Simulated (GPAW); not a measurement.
# SnSe2 (P-3m1) in GPAW: settings compared

One crystal, SnSe2, is run at these levels: r2SCAN, SCAN0, r2SCAN-EpsX; tasks: one-shot levels on a semilocal density, hybrid scf.

Everything below comes from runs of GPAW 26.7.0. Logs are shortened: lines on timing, memory, paths and dates and some standing lists are left out, and cuts for length are marked. The log counts tension as positive stress, the text compression.

### Step 1. The crystal as given

It takes space group P-3m1 (No. 164, trigonal). Conventional cell: a = 3.811 Å, b = 3.811 Å, c = 6.136 Å, α = 90.00°, β = 90.00°, γ = 120.00°. Sn (site symmetry -3m) is surrounded by 6 Se at 2.68 Å. Around Se (site symmetry 3m) lie 3 Sn at 2.68 Å.

### Step 2. One-shot levels on a semilocal density, r2SCAN

run.py

```python
import numpy as np
from ase import Atoms
from ase.dft.bandgap import bandgap
from ase.io import write
from ase.units import Ha
from gpaw import GPAW, PW
from gpaw.hybrids.energy import non_self_consistent_energy
from gpaw.new.pw.nschse import non_self_consistent_matrix_elements

atoms = Atoms(['Sn', 'Se', 'Se'],
              cell=[[3.811, 0.0, 0.0],
                    [-1.9055, 3.3004228138, 0.0],
                    [0.0, 0.0, 6.136]],
              scaled_positions=[[0.0, 0.0, 0.0],
                                [0.6666666667, 0.3333333333, 0.751],
                                [0.3333333333, 0.6666666667, 0.249]],
              pbc=True)

calc = GPAW(mode=PW(450),
            xc='MGGA_X_R2SCAN+MGGA_C_R2SCAN',
            kpts={'size': (4, 4, 3), 'gamma': True},
            occupations={'name': 'fermi-dirac', 'width': 0.05},
            nbands=24,
            convergence={'density': 1e-06, 'bands': 22},
            maxiter=60,
            txt='gpaw.txt')
atoms.calc = calc
energy = atoms.get_potential_energy()
calc.write('gs.gpw')
write('result.traj', atoms)
print(f'Energy: {energy:.6f} eV')
print('Fermi level:', round(calc.get_fermi_level(), 4), 'eV')
print(f'Gap: {bandgap(calc)[0]:.4f} eV, direct: {bandgap(calc, direct=True)[0]:.4f} eV')

calc.write('wfs.gpw', mode='all')
eps = calc.eigenvalues()
free = calc.get_potential_energy(force_consistent=True)
semilocal_x = free + calc.get_xc_difference('MGGA_X_R2SCAN')  # without correlation
exact_x = non_self_consistent_energy(calc, 'EXX').sum()
h_x = non_self_consistent_matrix_elements(GPAW('wfs.gpw').dft, 'MGGA_X_R2SCAN')
h_exx = non_self_consistent_matrix_elements(GPAW('wfs.gpw').dft, 'EXX')
shift = np.einsum('sknn->skn', h_exx - h_x).real * Ha
np.savetxt('shift.dat', shift[..., :22].reshape((-1, 22)), fmt='%.4f')
occupied = eps < calc.get_fermi_level()
for name, a in {'r2SCAN0': 0.25, 'r2SCANh': 0.1, 'r2SCAN50': 0.5, 'r2SCAN-EpsX': 0.105}.items():
    levels = (eps + a * shift)[..., :22]
    gap = levels[~occupied[..., :22]].min() - levels[occupied[..., :22]].max()
    print(f'{name}: share {a}, energy {free + a * (exact_x - semilocal_x):.6f} eV, gap {gap:.4f} eV')
```

Potentials or basis: GPAW PAW data sets (gpaw-data 1.2.1), pw.

Started as:

```bash
OMP_NUM_THREADS=1 python run.py
```

gpaw.txt:

```text
__  _  _
 | _ |_)|_||  |
 |__||  | ||/\| - 26.7.0

Input parameters:
  mode=PW(ecut=450.00000000000006),
  convergence={'density': 1e-06, 'bands': 22},
  kpts=MonkhorstPack(size=(4, 4, 3), gamma=True),
  maxiter=60,
  nbands=24,
  occupations=Occupations(name='fermi-dirac', width=0.05),
  xc=XC(name='MGGA_X_R2SCAN+MGGA_C_R2SCAN')

Diagonalizing LCAO Hamiltonian
Converting LCAO to pw mode

             Se

         Se

       Sn

Atoms  # Å, Bohr magnetons
|   | symbol |         x |        y |        z |    initial magnetic moments |
|---|--------|-----------|----------|----------|-----------------------------|
| 0 |     Sn |  0.000000 | 0.000000 | 0.000000 | ( 0.0000,  0.0000,  0.0000) |
| 1 |     Se |  1.905500 | 1.100141 | 4.608136 | ( 0.0000,  0.0000,  0.0000) |
| 2 |     Se | -0.000000 | 2.200282 | 1.527864 | ( 0.0000,  0.0000,  0.0000) |

Unit cell  # Å
| periodic |         x |        y |        z |  lengths |     angles |
|----------|-----------|----------|----------|----------|------------|
|      yes |  3.811000 | 0.000000 | 0.000000 | 3.811000 |  90.000000 |
|      yes | -1.905500 | 3.300423 | 0.000000 | 3.811000 |  90.000000 |
|      yes |  0.000000 | 0.000000 | 6.136000 | 6.136000 | 120.000000 |

Number of symmetries: 12
Symmetry operations  # r_c * U_cc + t_c -> r_c
|    | kind |            matrix            |
|----|------|------------------------------|
|  0 |  σ   |  1, 1, 0,  0,-1, 0,  0, 0, 1 |
|  1 |  S6  |  1, 1, 0, -1, 0, 0,  0, 0,-1 |
|  2 |  E   |  1, 0, 0,  0, 1, 0,  0, 0, 1 |
|  3 |  C2  |  1, 0, 0, -1,-1, 0,  0, 0,-1 |
|  4 |  C2  |  0, 1, 0,  1, 0, 0,  0, 0,-1 |
|  5 |  C3  |  0, 1, 0, -1,-1, 0,  0, 0, 1 |
|  6 |  S6  |  0,-1, 0,  1, 1, 0,  0, 0,-1 |
|  7 |  σ   |  0,-1, 0, -1, 0, 0,  0, 0, 1 |
|  8 |  σ   | -1, 0, 0,  1, 1, 0,  0, 0, 1 |
|  9 |  i   | -1, 0, 0,  0,-1, 0,  0, 0,-1 |
| 10 |  C3  | -1,-1, 0,  1, 0, 0,  0, 0, 1 |
| 11 |  C2  | -1,-1, 0,  0, 1, 0,  0, 0,-1 |

BZ-sampling:
  Number of BZ points: 48
  Number of IBZ points: 9

  Monkhorst-Pack size: [4, 4, 3]
  Monkhorst-Pack shift: [0.125, 0.125, 0.0]

K-points  # in reciprocal-cell coordinates
|   |                                coordinates |     weight |
|---|--------------------------------------------|------------|
| 0 | (  0.00000000,   0.00000000,   0.00000000) | 0.02083333 |
| 1 | (  0.00000000,   0.00000000,   0.33333333) | 0.04166667 |
| 2 | (  0.25000000,   0.00000000,  -0.33333333) | 0.12500000 |
| 3 | (  0.25000000,   0.00000000,   0.00000000) | 0.12500000 |
| 4 | (  0.25000000,   0.00000000,   0.33333333) | 0.12500000 |
| 5 | (  0.50000000,   0.25000000,   0.00000000) | 0.12500000 |
| 6 | (  0.50000000,   0.25000000,   0.33333333) | 0.25000000 |
| 7 | (  0.50000000,   0.50000000,   0.00000000) | 0.06250000 |
| 8 | (  0.50000000,   0.50000000,   0.33333333) | 0.12500000 |

Plane wave coefficients: 1701
Cutoff: 450.00000000000006 eV

Spin-components: 1 (collinear spins)
Bands:           24
Projectors:      16
Spin-degeneracy: 2
Datatype:        complex128

Density:
  Valence electrons: 26.0
  Components: 1
  Grid points: [20 20 32]
  Charge: 0.0  # |e|

Potential:
  Grid points: [20 20 32]

species:
  Sn:
    name:    Tin
    Z:       50.0
    valence: 14
    core:    36
    charge:  0.0  # [|e|]
    compensation charges:
      type: gauss
      rc: 0.38  # [Å]
      lmax: 2
    cutoffs:
      filter: 2.23  # [Å]
      core: 2.35  # [Å]
    projectors
    | kind |    occ | energy [eV] | rcut [Å] |
    |------|--------|-------------|----------|
    |   5s |  2.000 |     -10.538 |    1.201 |
    |   5p |  2.000 |      -3.696 |    1.270 |
    |   4d | 10.000 |     -25.845 |    1.185 |
    |    s |        |      16.674 |    1.201 |
    |    p |        |      23.515 |    1.270 |
    |    d |        |       1.367 |    1.185 |

    Using partial waves for Sn as LCAO basis

  Se:
    name:    Selenium
    Z:       34.0
    valence: 6
    core:    28
    charge:  0.0  # [|e|]
    compensation charges:
      type: gauss
      rc: 0.27  # [Å]
      lmax: 2
    cutoffs:
      filter: 1.77  # [Å]
      core: 2.67  # [Å]
    projectors
    | kind |    occ | energy [eV] | rcut [Å] |
    |------|--------|-------------|----------|
    |   4s |  2.000 |     -17.277 |    0.847 |
    |   4p |  4.000 |      -6.512 |    1.005 |
    |    s |        |       9.935 |    0.847 |
    |    p |        |      20.699 |    1.005 |
    |    d |        |       0.000 |    0.847 |

    Using partial waves for Se as LCAO basis

Reference energy: -300217.757568  # eV

eigensolver:
  PPCG
  Converge bands: 22
  niter=2

density mixing:
  MSR1-Mixer
  Pratt-step length: 0.05
  Maximum mixing coefficient: 0.75
  Old densities: 10
  SVD Regularization: 0.005
  Good broyden scale: 1.0
  Trust region scale: 1.0
  Backstep threshold: 4.0
  History deletion threshold: 6.0
  Fourier metric: weight=20.0, sigma=0.015

occupation numbers:
  Fermi-Dirac:
    width: 0.0500  # eV

poisson solver:
  ecut: 3600.0000000000005  # eV

xc functional:
  name: MGGA_X_R2SCAN+MGGA_C_R2SCAN with 2 nearest neighbor stencil

convergence criteria:
- Maximum integral of absolute [dens]ity change: 1e-06 electrons / valence electron
- Maximum [total energy] change in last 3 cyles: 0.0005 eV / valence electron
- Maximum integral of absolute [eigenst]ate change: 4e-08 eV^2 / valence electron
maximum number of iterations: 60

SCF iterations
|iter     | |      energy | eigst |  dens |
|---------|-|-------------|-------|-------|
|iter:   1| |  -48.640117 | +2.24 |       |
|iter:   2| |  -45.167057 | +0.27 | -1.22 |
|iter:   3| |  -50.207574 | +0.38 | -1.20 |
|iter:   4| |  -45.039155 | +0.20 | -0.54 |
|iter:   5| |  -45.062709 | -2.04 | -1.87 |
|iter:   6| |  -45.050054 | -2.31 | -1.91 |
|iter:   7| |  -45.050122c| -4.04 | -3.00 |
|iter:   8| |  -45.050116c| -5.22 | -3.30 |
|iter:   9| |  -45.050117c| -6.16 | -3.93 |
|iter:  10| |  -45.050117c| -6.62 | -4.18 |
|iter:  11| |  -45.050117c| -7.35 | -5.05 |
|iter:  12| |  -45.050117c| -7.91c| -5.37 |
|iter:  13| |  -45.050117c| -8.33c| -6.07c|

Converged in 13 steps
Energy contributions relative to reference atoms: (reference = -300217.757568)

Energy contributions:
  Kinetic:          33.389568
  Coulomb:         -29.077876
  Zero:             -0.382605
  External:          0.000000
  Xc:              -48.979202
  Entropy:          -0.000004
  Spinorbit:         0.000000
  ----------------------------
  Free energy:     -45.050119
  Extrapolated:    -45.050117

dipole moment: (-6.303297, -10.917630, -20.297575)  # |e|*Ang

Fermi level: 5.359
Eigenvalues  # (at kpt = [0.000, 0.000, 0.000])
| band index |      eig [eV] | occ [0-2] |
|------------|---------------|-----------|
|          0 |       -17.112 |     2.000 |
|        ... |               |           |
|          5 |        -9.633 |     2.000 |
|          6 |        -7.782 |     2.000 |
|          7 |        -1.238 |     2.000 |
|          8 |         4.127 |     2.000 |
|          9 |         4.127 |     2.000 |
|         10 |         4.451 |     2.000 |
[... 8 lines left out ...]
|         19 |        14.387 |     0.000 |
|         20 |        15.250 |     0.000 |
|        ... |               |           |
|         23 |        16.298 |     0.000 |

Gap: 1.059 eV
Transition (v -> c):
  (s=0, k=0, n=12, [0.00, 0.00, 0.00]) -> (s=0, k=8, n=13, [0.50, 0.50, 0.33])
Direct/indirect transitions are different
Direct gap: 1.529 eV
Transition at: (s=0, k=0, n=12, [0.00, 0.00, 0.00])
# Writing to gs.gpw (mode='')

# Writing to wfs.gpw (mode='all')
```

Run time: 1.9 min. Hardware: 1 thread of Arm Neoverse V2, shared host; peak memory 0.58 GiB.

Results:

```yaml
Free_energy: -45.0501 eV
Band_gap_on_the_k_mesh: 1.06 eV, indirect (least direct gap 1.53 eV)
```

Band gaps from one-shot exact exchange on these states (eV): r2scan0 2.33, r2scanh 1.57, r2scan50 3.59, r2scan_epsx 1.59

Caveat: the k mesh is coarse (spacing up to 0.48 Å⁻¹), so the values aren't converged; energy and the plain gap are those of the semilocal run; the hybrids' values are one shot on its orbitals and mesh; spin-orbit coupling is left out, which moves the levels of the heavy elements; an odd mesh through Γ misses points on the zone boundary, where band edges often lie.

### Step 3. Hybrid scf, SCAN0

run.py

```python
import numpy as np
from ase import Atoms
from ase.dft.bandgap import bandgap
from ase.io import write
from gpaw import GPAW, PW
from gpaw.xc import parametrizedxc

class ScaledMGGA(parametrizedxc.ParametrizedKernel):
    """Weighted sum of Libxc meta-GGA parts, named like '0.75_MGGA_X_..+1.0_MGGA_C_..'."""
    def __init__(self, name):
        super().__init__(name)
        self.type = 'MGGA'

    def calculate(self, e_g, n_sg, dedn_sg, sigma_xg, dedsigma_xg, tau_sg, dedtau_sg):
        e_g[:] = dedsigma_xg[:] = dedtau_sg[:] = 0.0
        for kernel, c in zip(self.kernels, self.coefs):
            e, v, s, t = [np.zeros_like(x) for x in [e_g, dedn_sg, dedsigma_xg, dedtau_sg]]
            kernel.calculate(e, n_sg, v, sigma_xg, s, tau_sg, t)
            e_g += c * e
            dedn_sg += c * v
            dedsigma_xg += c * s
            dedtau_sg += c * t

parametrizedxc.ParametrizedKernel = ScaledMGGA

atoms = Atoms(['Sn', 'Se', 'Se'],
              cell=[[3.811, 0.0, 0.0],
                    [-1.9055, 3.3004228138, 0.0],
                    [0.0, 0.0, 6.136]],
              scaled_positions=[[0.0, 0.0, 0.0],
                                [0.6666666667, 0.3333333333, 0.751],
                                [0.3333333333, 0.6666666667, 0.249]],
              pbc=True)

calc = GPAW(mode=PW(350),
            xc={'name': '0.750_MGGA_X_SCAN+1.0_MGGA_C_SCAN', 'fraction': 0.25, 'omega': 0.0, 'backend': 'pw'},
            kpts={'size': (3, 3, 2), 'gamma': True},
            occupations={'name': 'fermi-dirac', 'width': 0.05},
            nbands=24,
            convergence={'density': 0.0001},
            maxiter=80,
            txt='gpaw.txt')
atoms.calc = calc
energy = atoms.get_potential_energy()
calc.write('gs.gpw')
write('result.traj', atoms)
print(f'Energy: {energy:.6f} eV')
print('Fermi level:', round(calc.get_fermi_level(), 4), 'eV')
print(f'Gap: {bandgap(calc)[0]:.4f} eV, direct: {bandgap(calc, direct=True)[0]:.4f} eV')
```

Potentials or basis: GPAW PAW data sets (gpaw-data 1.2.1), pw.

Started as:

```bash
OMP_NUM_THREADS=1 python run.py
```

gpaw.txt:

```text
__  _  _
 | _ |_)|_||  |
 |__||  | ||/\| - 26.7.0

Input parameters:
  mode=PW(ecut=350.0),
  convergence={'density': 0.0001},
  kpts=MonkhorstPack(size=(3, 3, 2), gamma=True),
  maxiter=80,
  nbands=24,
  occupations=Occupations(name='fermi-dirac', width=0.05),
  xc=XC(name='0.750_MGGA_X_SCAN+1.0_MGGA_C_SCAN', fraction=0.25, omega=0.0, backend='pw')

Diagonalizing LCAO Hamiltonian
Converting LCAO to pw mode

             Se

         Se

       Sn

Atoms  # Å, Bohr magnetons
|   | symbol |         x |        y |        z |    initial magnetic moments |
|---|--------|-----------|----------|----------|-----------------------------|
| 0 |     Sn |  0.000000 | 0.000000 | 0.000000 | ( 0.0000,  0.0000,  0.0000) |
| 1 |     Se |  1.905500 | 1.100141 | 4.608136 | ( 0.0000,  0.0000,  0.0000) |
| 2 |     Se | -0.000000 | 2.200282 | 1.527864 | ( 0.0000,  0.0000,  0.0000) |

Unit cell  # Å
| periodic |         x |        y |        z |  lengths |     angles |
|----------|-----------|----------|----------|----------|------------|
|      yes |  3.811000 | 0.000000 | 0.000000 | 3.811000 |  90.000000 |
|      yes | -1.905500 | 3.300423 | 0.000000 | 3.811000 |  90.000000 |
|      yes |  0.000000 | 0.000000 | 6.136000 | 6.136000 | 120.000000 |

Number of symmetries: 12
Symmetry operations  # r_c * U_cc + t_c -> r_c
|    | kind |            matrix            |
|----|------|------------------------------|
|  0 |  σ   |  1, 1, 0,  0,-1, 0,  0, 0, 1 |
|  1 |  S6  |  1, 1, 0, -1, 0, 0,  0, 0,-1 |
|  2 |  E   |  1, 0, 0,  0, 1, 0,  0, 0, 1 |
|  3 |  C2  |  1, 0, 0, -1,-1, 0,  0, 0,-1 |
|  4 |  C2  |  0, 1, 0,  1, 0, 0,  0, 0,-1 |
|  5 |  C3  |  0, 1, 0, -1,-1, 0,  0, 0, 1 |
|  6 |  S6  |  0,-1, 0,  1, 1, 0,  0, 0,-1 |
|  7 |  σ   |  0,-1, 0, -1, 0, 0,  0, 0, 1 |
|  8 |  σ   | -1, 0, 0,  1, 1, 0,  0, 0, 1 |
|  9 |  i   | -1, 0, 0,  0,-1, 0,  0, 0,-1 |
| 10 |  C3  | -1,-1, 0,  1, 0, 0,  0, 0, 1 |
| 11 |  C2  | -1,-1, 0,  0, 1, 0,  0, 0,-1 |

BZ-sampling:
  Number of BZ points: 18
  Number of IBZ points: 6

  Monkhorst-Pack size: [3, 3, 2]
  Monkhorst-Pack shift: [0.0, 0.0, 0.25]

K-points  # in reciprocal-cell coordinates
|   |                                coordinates |     weight |
|---|--------------------------------------------|------------|
| 0 | (  0.00000000,   0.00000000,   0.00000000) | 0.05555556 |
| 1 | (  0.00000000,   0.00000000,   0.50000000) | 0.05555556 |
| 2 | (  0.33333333,   0.00000000,   0.00000000) | 0.33333333 |
| 3 | (  0.33333333,   0.00000000,   0.50000000) | 0.33333333 |
| 4 | (  0.33333333,   0.33333333,   0.00000000) | 0.11111111 |
| 5 | (  0.33333333,   0.33333333,   0.50000000) | 0.11111111 |

Plane wave coefficients: 1182
Cutoff: 350.0 eV

Spin-components: 1 (collinear spins)
Bands:           24
Projectors:      16
Spin-degeneracy: 2
Datatype:        complex128

Density:
  Valence electrons: 26.0
  Components: 1
  Grid points: [18 18 27]
  Charge: 0.0  # |e|

Potential:
  Grid points: [18 18 27]

species:
  Sn:
    name:    Tin
    Z:       50.0
    valence: 14
    core:    36
    charge:  0.0  # [|e|]
    compensation charges:
      type: gauss
      rc: 0.38  # [Å]
      lmax: 2
    cutoffs:
      filter: 2.23  # [Å]
      core: 2.35  # [Å]
    projectors
    | kind |    occ | energy [eV] | rcut [Å] |
    |------|--------|-------------|----------|
    |   5s |  2.000 |     -10.538 |    1.201 |
    |   5p |  2.000 |      -3.696 |    1.270 |
    |   4d | 10.000 |     -25.845 |    1.185 |
    |    s |        |      16.674 |    1.201 |
    |    p |        |      23.515 |    1.270 |
    |    d |        |       1.367 |    1.185 |

    Using partial waves for Sn as LCAO basis

  Se:
    name:    Selenium
    Z:       34.0
    valence: 6
    core:    28
    charge:  0.0  # [|e|]
    compensation charges:
      type: gauss
      rc: 0.27  # [Å]
      lmax: 2
    cutoffs:
      filter: 1.77  # [Å]
      core: 2.67  # [Å]
    projectors
    | kind |    occ | energy [eV] | rcut [Å] |
    |------|--------|-------------|----------|
    |   4s |  2.000 |     -17.277 |    0.847 |
    |   4p |  4.000 |      -6.512 |    1.005 |
    |    s |        |       9.935 |    0.847 |
    |    p |        |      20.699 |    1.005 |
    |    d |        |       0.000 |    0.847 |

    Using partial waves for Se as LCAO basis

Reference energy: -300217.757568  # eV

eigensolver:
  PPCG
  Converge bands: occupied
  niter=2

density mixing:
  MSR1-Mixer
  Pratt-step length: 0.05
  Maximum mixing coefficient: 0.75
  Old densities: 10
  SVD Regularization: 0.005
  Good broyden scale: 1.0
  Trust region scale: 1.0
  Backstep threshold: 4.0
  History deletion threshold: 6.0
  Fourier metric: weight=20.0, sigma=0.015

occupation numbers:
  Fermi-Dirac:
    width: 0.0500  # eV

poisson solver:
  ecut: 2800.0  # eV

xc functional:
  name: 0.750_MGGA_X_SCAN+1.0_MGGA_C_SCAN with 2 nearest neighbor stencil

convergence criteria:
- Maximum integral of absolute [dens]ity change: 0.0001 electrons / valence electron
- Maximum [total energy] change in last 3 cyles: 0.0005 eV / valence electron
- Maximum integral of absolute [eigenst]ate change: 4e-08 eV^2 / valence electron
maximum number of iterations: 80

IBZ(<points: 6, symmetries: 12>)
Occupied bands: 13
SCF iterations
|iter     | |      energy | eigst |  dens |
|---------|-|-------------|-------|-------|
|iter:   1| |-2298.817962 | -0.24 |       |
|iter:   2| |  -59.665190 | -0.65 | -0.87 |
|iter:   3| |  -59.998294 | -1.76 | -1.13 |
|iter:   4| |  -59.966877 | -2.43 | -1.23 |
|iter:   5| |  -59.991411 | -2.46 | -1.39 |
|iter:   6| |  -60.003458 | -3.11 | -1.66 |
|iter:   7| |  -60.001802c| -4.05 | -2.29 |
|iter:   8| |  -60.002009c| -4.51 | -2.56 |
|iter:   9| |  -60.001956c| -5.69 | -2.64 |
|iter:  10| |  -60.001826c| -5.59 | -2.69 |
|iter:  11| |  -60.001770c| -6.29 | -2.82 |
|iter:  12| |  -60.001474c| -5.42 | -2.82 |
|iter:  13| |  -60.001431c| -5.64 | -3.21 |
|iter:  14| |  -60.001434c| -6.66 | -4.09c|
|iter:  15| |  -60.001434c| -8.01c| -4.45c|

Converged in 15 steps
Energy contributions relative to reference atoms: (reference = -300217.757568)

Energy contributions:
  Kinetic:          30.233685
  Coulomb:         -24.930805
  Zero:             -0.624670
  External:          0.000000
  Xc:             2219.706744
  Entropy:          -0.000000
  Spinorbit:         0.000000
  Hybrid_Xc_Cc:     -2161.876031
  Hybrid_Xc_Vc:       -54.973536
  Hybrid_Xc_Vv:       -67.536821
  ----------------------------
  Free energy:     -60.001434
  Extrapolated:    -60.001434

dipole moment: (-6.266071, -10.853154, -20.177703)  # |e|*Ang

Fermi level: 5.619
Eigenvalues  # (at kpt = [0.000, 0.000, 0.000])
| band index |      eig [eV] | occ [0-2] |
|------------|---------------|-----------|
|          0 |       -19.691 |     2.000 |
|        ... |               |           |
|          5 |       -11.636 |     2.000 |
|          6 |        -9.624 |     2.000 |
|          7 |        -2.601 |     2.000 |
|          8 |         3.229 |     2.000 |
|          9 |         3.229 |     2.000 |
|         10 |         3.636 |     2.000 |
[... 8 lines left out ...]
|         19 |        15.154 |     0.000 |
|         20 |        16.009 |     0.000 |
|        ... |               |           |
|         23 |        17.125 |     0.000 |

Gap: 2.831 eV
Transition (v -> c):
  (s=0, k=0, n=12, [0.00, 0.00, 0.00]) -> (s=0, k=0, n=13, [0.00, 0.00, 0.00])
No difference between direct/indirect transitions
# Writing to gs.gpw (mode='')
```

Wall time 16 min (1 thread of Arm Neoverse V2, shared host); peak memory 0.33 GiB.

The run converged, but some of its settings lie outside the range that counts as converged, so its numbers aren't taken as properties of the crystal.

What came out:

| Quantity | Value |
| --- | --- |
| Free energy | -60.0014 eV |
| Band gap on the k mesh | 2.83 eV, direct |

Caveat: the k mesh is coarse (spacing up to 0.63 Å⁻¹), so the values aren't converged, least of all with exact exchange; exact exchange converges slowly with the k mesh, and this mesh is small; the scaled meta-GGA exchange is a class typed in the script; spin-orbit coupling is left out, which moves the levels of the heavy elements; an odd mesh through Γ misses points on the zone boundary, where band edges often lie.

(Continued in part 2 of 2.)
